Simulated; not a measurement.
## Al: equation of state with r2SCAN

**Measured values to compare with.**

From “The interpretation of polycrystalline coherent inelastic neutron scattering from aluminium”, 2013, pmc:3831299, for a bulk crystal of Al: bulk modulus 76.9 GPa.

Al:

```
Al
1.0
     0.00000    2.02481    2.02481
     2.02481    0.00000    2.02481
     2.02481    2.02481    0.00000
Al
1
Cartesian
  0.0000 0.0000 0.0000
```

```
Program             : unnamed code
Task                : equation of state
Functional          : r2SCAN
Potentials or basis : all-electron LAPW, scalar-relativistic
Basis error allowed : 0.001 eV/atom
k mesh              : 11 × 11 × 11
Occupations         : fermi-dirac, width 0.05 eV
Spin                : no spin polarisation
```

* Equilibrium volume: 15.97 Å³/atom
* Bulk modulus: 90 GPa
* Pressure derivative of the bulk modulus: 4.2

Energy against volume, from the lowest point:
```
volume (Å³/atom)  energy (meV/atom)
          15.607               2.40
          15.939               0.00
          16.271               1.52
          16.603               6.58
          16.935              14.81
          17.267              25.90
          17.599              39.53
```

All runs of the series together: 25 s on 1 thread of AMD EPYC 7R43 64-Core Processor (Zen 3), on a shared host.

A measured bulk modulus of Al is 76.9 GPa (quoted in “The interpretation of polycrystalline coherent inelastic neutron scattering from aluminium”, 2013, pmc:3831299); the calculated 90 GPa misses it by +17.5 %. The fit is for a static lattice scaled at fixed shape and fixed fractional positions. The cell as given is a measured one (16.60 Å³/atom); r2SCAN puts the equilibrium volume -3.8 % from it, thermal expansion not counted.
